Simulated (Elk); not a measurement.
# Te2Pt (Moncheite) (P-3m1) in Elk: equation of state, part 2 of 2

Elk 11.2.3 (patched build). Earlier steps stand in the parts before.

### 6 Equation of state, PBEsol, 24.63 Å³/atom (volume scaled by 1.02)

Contents of elk.in:

```
tasks
  0

xctype
  22

rgkmax
  10.0

gmaxvr
  20.0

lmaxapw
  10

lmaxo
  10

nrmtscf
  1.5

nxlo
  2

lorbcnd
  .true.

nempty
  8

epspot
  1e-06

epsengy
  1e-05

maxscl
  120

stype
  3

swidth
  0.001837466

tforce
  .true.

sppath
  './'

avec
  7.62798733984 0.00000000000 0.00000000000
  -3.81399367001 6.60603081609 0.00000000000
  0.00000000000 0.00000000000 9.89355664706

atoms
  2
  'Pt.in'
  1
  0.0000000000 0.0000000000 0.0000000000   0.000 0.000 0.000
  'Te.in'
  2
  0.6666666667 0.3333333333 0.7500000000   0.000 0.000 0.000
  0.3333333333 0.6666666667 0.2500000000   0.000 0.000 0.000

ngridk
  8 8 5
```

Contents of Pt.in:

```
 'Pt'                                       : spsymb
 'platinum'                                 : spname
  -78.0000                                  : spzn
   355605.4401                              : spmass
  0.226455E-06    2.4400    42.0382    700    : rminsp, rmt, rmaxsp, nrmt
  22                                        : nstsp
   1   0   1   2.00000  T                   : nsp, lsp, ksp, occsp, spcore
   2   0   1   2.00000  T
   2   1   1   2.00000  T
   2   1   2   4.00000  T
   3   0   1   2.00000  T
   3   1   1   2.00000  T
   3   1   2   4.00000  T
   3   2   2   4.00000  T
   3   2   3   6.00000  T
   4   0   1   2.00000  T
   4   1   1   2.00000  T
   4   1   2   4.00000  T
   4   2   2   4.00000  T
   4   2   3   6.00000  T
   4   3   3   6.00000  F
   4   3   4   8.00000  F
   5   0   1   2.00000  T
   5   1   1   2.00000  F
   5   1   2   4.00000  F
   5   2   2   4.00000  F
   5   2   3   5.00000  F
   6   0   1   1.00000  F
   1                                        : apword
    0.1500   0  F                           : apwe0, apwdm, apwve
   0                                        : nlx
   7                                        : nlorb
   0   2                                    : lorbl, lorbord
    0.1500   0  F                           : lorbe0, lorbdm, lorbve
    0.1500   1  F
   1   2                                    : lorbl, lorbord
    0.1500   0  F                           : lorbe0, lorbdm, lorbve
    0.1500   1  F
   2   2                                    : lorbl, lorbord
    0.1500   0  F                           : lorbe0, lorbdm, lorbve
    0.1500   1  F
   3   2                                    : lorbl, lorbord
    0.1500   0  F                           : lorbe0, lorbdm, lorbve
    0.1500   1  F
   3   2                                    : lorbl, lorbord
    0.1500   0  F                           : lorbe0, lorbdm, lorbve
   -2.5235   0  T
   1   2                                    : lorbl, lorbord
    0.1500   0  F                           : lorbe0, lorbdm, lorbve
   -1.9151   0  T
   2   2                                    : lorbl, lorbord
    0.1500   0  F                           : lorbe0, lorbdm, lorbve
   -0.2143   0  T
```

Contents of Te.in:

```
 'Te'                                       : spsymb
 'tellurium'                                : spname
  -52.0000                                  : spzn
   232600.5708                              : spmass
  0.277350E-06    2.2600    40.9670    600    : rminsp, rmt, rmaxsp, nrmt
  17                                        : nstsp
   1   0   1   2.00000  T                   : nsp, lsp, ksp, occsp, spcore
   2   0   1   2.00000  T
   2   1   1   2.00000  T
   2   1   2   4.00000  T
   3   0   1   2.00000  T
   3   1   1   2.00000  T
   3   1   2   4.00000  T
   3   2   2   4.00000  T
   3   2   3   6.00000  T
   4   0   1   2.00000  T
   4   1   1   2.00000  T
   4   1   2   4.00000  T
   4   2   2   4.00000  F
   4   2   3   6.00000  F
   5   0   1   2.00000  F
   5   1   1   2.00000  F
   5   1   2   2.00000  F
   1                                        : apword
    0.1500   0  F                           : apwe0, apwdm, apwve
   0                                        : nlx
   5                                        : nlorb
   0   2                                    : lorbl, lorbord
    0.1500   0  F                           : lorbe0, lorbdm, lorbve
    0.1500   1  F
   1   2                                    : lorbl, lorbord
    0.1500   0  F                           : lorbe0, lorbdm, lorbve
    0.1500   1  F
   2   2                                    : lorbl, lorbord
    0.1500   0  F                           : lorbe0, lorbdm, lorbve
    0.1500   1  F
   2   2                                    : lorbl, lorbord
    0.1500   0  F                           : lorbe0, lorbdm, lorbve
   -1.5022   0  T
   0   2                                    : lorbl, lorbord
    0.1500   0  F                           : lorbe0, lorbdm, lorbve
   -0.5594   0  T
```

Potentials or basis: APW+lo converged.

Command:

```bash
$ OMP_NUM_THREADS=8 elk
```

INFO.OUT:

```text
┌─────────────────────────┐
│ Elk code version 11.2.3 │
└─────────────────────────┘

All units are atomic (Hartree, Bohr, etc.)

┌─────────────────────────────────────────────────┐
│ Ground-state run starting from atomic densities │
└─────────────────────────────────────────────────┘

Lattice vectors :
   7.627987340       0.000000000       0.000000000
  -3.813993670       6.606030816       0.000000000
   0.000000000       0.000000000       9.893556647

Reciprocal lattice vectors :
  0.8237015909      0.4755643352      -0.000000000
   0.000000000      0.9511286705       0.000000000
   0.000000000      -0.000000000      0.6350785194

Unit cell volume      :    498.5434372
Brillouin zone volume :   0.4975498521

Muffin-tin inner radius fraction :   0.1000000000E-01

Nuclei treated as point charges

Species : 1 (Pt)
 parameters loaded from : Pt.in
 name : platinum
 nuclear charge    :   -78.00000000
 electronic charge :    78.00000000
 atomic mass :    355605.4401
 muffin-tin radius :    2.440000000
 number of radial points in muffin-tin :   1049
 inner part over the whole radius :   0.9963303937E-02
 number on inner part of muffin-tin    :    758
 approximate nuclear radius :   0.1029052813E-03
 number of mesh points to nuclear radius :    413
 atomic positions (lattice), magnetic fields (Cartesian) :
  1 :   0.00000000  0.00000000  0.00000000    0.00000000  0.00000000  0.00000000

Species : 2 (Te)
 parameters loaded from : Te.in
 name : tellurium
 nuclear charge    :   -52.00000000
 electronic charge :    52.00000000
 atomic mass :    232600.5708
 muffin-tin radius :    2.260000000
 number of radial points in muffin-tin :    897
 inner part over the whole radius :   0.9972940273E-02
 number on inner part of muffin-tin    :    644
 approximate nuclear radius :   0.8944870508E-04
 number of mesh points to nuclear radius :    340
 atomic positions (lattice), magnetic fields (Cartesian) :
  1 :  -0.33333333  0.33333333 -0.25000000    0.00000000  0.00000000  0.00000000
  2 :   0.33333333 -0.33333333  0.25000000    0.00000000  0.00000000  0.00000000

[... 156 lines left out ...]
RMS change in Kohn-Sham potential (target) :   0.1469032115     (  0.1000000000E-05)
Absolute change in total energy (target)   :   0.7280453832     (  0.1000000000E-04)

[... 14 loops left out; their totals and residuals stand in TOTENERGY.OUT and RMSDVS.OUT ...]

┌──────────────────┐
│ Loop number : 17 │
└──────────────────┘

Energies :
 Fermi                       :     0.33723637333863
 sum of occupied eigenvalues :     -19576.697502569
 electron kinetic            :      35470.517723571
 core electron kinetic       :      34309.941967196
 Coulomb                     :     -66801.489328919
 Coulomb potential           :     -54127.625900481
 nuclear-nuclear             :     -2757.7485532730
 electron-nuclear            :     -74009.483229267
 Madelung                    :     -39737.676378678
 xc potential                :     -919.58932565814
 exchange                    :     -686.94140967324
 correlation                 :     -11.756988190044
 electron entropic           :    -0.47290740350958E-03
 total energy                :     -32029.670476119
[... 9 lines left out ...]
Charges :
 core                        :    120.0000000
 valence                     :    62.00000000
 interstitial                :    7.884322612
 muffin-tins (core leakage)
  species : 1 (Pt)
   atom 1                    :    76.39133482     (  0.1030621530E-02)
  species : 2 (Te)
   atom 1                    :    48.86217128     (  0.2665844356E-02)
   atom 2                    :    48.86217128     (  0.2665844356E-02)
 total in muffin-tins        :    174.1156774
 total calculated charge     :    181.9936411
 total charge                :    182.0000000
 error                       :   0.6358853337E-02

RMS change in Kohn-Sham potential (target) :   0.2538164442E-07 (  0.1000000000E-05)
Absolute change in total energy (target)   :   0.9915867849E-05 (  0.1000000000E-04)

Convergence targets achieved

┌──────────────────┐
│ Loop number : 18 │
└──────────────────┘

Energies :
 Fermi                       :     0.33723637366223
 sum of occupied eigenvalues :     -19576.697501954
 electron kinetic            :      35470.517723552
 core electron kinetic       :      34309.941967593
 Coulomb                     :     -66801.489328412
 Coulomb potential           :     -54127.625902014
 nuclear-nuclear             :     -2757.7485532730
 electron-nuclear            :     -74009.483226650
 Madelung                    :     -39737.676377405
 xc potential                :     -919.58932349165
 exchange                    :     -686.94140963570
 correlation                 :     -11.756988189746
 electron entropic           :    -0.47290740026268E-03
 total energy                :     -32029.670475593
[... 9 lines left out ...]
Charges :
 core                        :    120.0000000
 valence                     :    62.00000000
 interstitial                :    7.884322639
 muffin-tins (core leakage)
  species : 1 (Pt)
   atom 1                    :    76.39133478     (  0.1030621540E-02)
  species : 2 (Te)
   atom 1                    :    48.86217129     (  0.2665844353E-02)
   atom 2                    :    48.86217129     (  0.2665844353E-02)
 total in muffin-tins        :    174.1156774
 total calculated charge     :    181.9936411
 total charge                :    182.0000000
 error                       :   0.6358853343E-02

┌──────────────────────────────┐
│ Self-consistent loop stopped │
└──────────────────────────────┘

Warning : core states of species 1 leak from the muffin-tin :   0.1030621540E-02

Warning : core states of species 2 leak from the muffin-tin :   0.2665844353E-02

Wrote STATE.OUT

Warning : forces can be off the total's slope at a low rgkmax or by a GGA

Forces :
 species :    1 (Pt)
  atom :    1
   Hellmann-Feynman          :     0.00000000    0.00000000    0.00000000
   IBS                       :     0.00000000   -0.00000000   -0.00000000
   total force               :     0.00000000   -0.00000000    0.00000000
   total magnitude           :     0.00000000
 species :    2 (Te)
  atom :    1
   Hellmann-Feynman          :    -0.00000000   -0.00000000   -0.40326790
   IBS                       :     0.00000000    0.00000000    0.39283187
   total force               :     0.00000000    0.00000000   -0.01043603
   total magnitude           :     0.01043603
  atom :    2
   Hellmann-Feynman          :     0.00000000    0.00000000    0.40326790
   IBS                       :    -0.00000000   -0.00000000   -0.39283187
   total force               :    -0.00000000   -0.00000000    0.01043603
   total magnitude           :     0.01043603
```

What came out:

| Quantity | Value |
| --- | --- |
| Free energy | -871571.7346 eV |
| Largest force | 0.537 eV/Å |
| Band gap on the k mesh | none (metal or under the smearing width) |
| Density of states at the Fermi level | 1.58 states/eV per cell |

Caveat: forces at this basis size can be off by some per cent; some core charge leaks from the spheres.

### 7 Equation of state, PBEsol, 25.11 Å³/atom (volume scaled by 1.04)

elk.in, as its differences from that of step 6:

```diff
@@ -52,5 +52,5 @@
 avec
-  7.62798733984 0.00000000000 0.00000000000
-  -3.81399367001 6.60603081609 0.00000000000
-  0.00000000000 0.00000000000 9.89355664706
+  7.67752111314 0.00000000000 0.00000000000
+  -3.83876055666 6.64892832213 0.00000000000
+  0.00000000000 0.00000000000 9.95780232166
```

Pt.in is that of step 6.

Te.in is that of step 6.

Command:

```bash
$ OMP_NUM_THREADS=8 elk
```

The run converged. Its results:

```
Free energy                          : -871571.7406 eV
Largest force                        : 0.321 eV/Å
Band gap on the k mesh               : none (metal or under the smearing width)
Density of states at the Fermi level : 1.52 states/eV per cell
```

Caveat: forces at this basis size can be off by some per cent; some core charge leaks from the spheres.

### 8 Equation of state, PBEsol, 25.59 Å³/atom (volume scaled by 1.06)

elk.in, as its differences from that of step 7:

```diff
@@ -52,5 +52,5 @@
 avec
-  7.67752111314 0.00000000000 0.00000000000
-  -3.83876055666 6.64892832213 0.00000000000
-  0.00000000000 0.00000000000 9.95780232166
+  7.72642383999 0.00000000000 0.00000000000
+  -3.86321192009 6.69127932599 0.00000000000
+  0.00000000000 0.00000000000 10.02122952413
```

Pt.in is that of step 7.

Te.in is that of step 7.

Command:

```bash
$ OMP_NUM_THREADS=8 elk
```

Results (log left out):

* Free energy: -871571.7286 eV
* Largest force: 0.123 eV/Å
* Band gap on the k mesh: none (metal or under the smearing width)
* Density of states at the Fermi level: 1.46 states/eV per cell

Caveat: forces at this basis size can be off by some per cent; some core charge leaks from the spheres.

### 9 Equation of state, PBEsol

Potentials or basis: APW+lo converged.

This step only gathers the single runs of the series.

Results:

```yaml
Equilibrium_volume: 25.02 Å³/atom
Bulk_modulus_at_fixed_shape_and_positions: 106 GPa
Pressure_derivative_of_the_bulk_modulus: 5.0
```

Energy against volume, from the lowest point:
```
volume (Å³/atom)  energy (meV/atom)
          22.694              86.28
          23.177              51.88
          23.660              27.06
          24.143              10.69
          24.626               2.00
          25.108               0.00
          25.591               4.03
```

Caveat: the cell was scaled at fixed shape and fractional positions, which overstates the stiffness of a crystal with free parameters, most of all of layers and chains. The run has no spin-orbit coupling, so splittings on Pt, Te are missing.
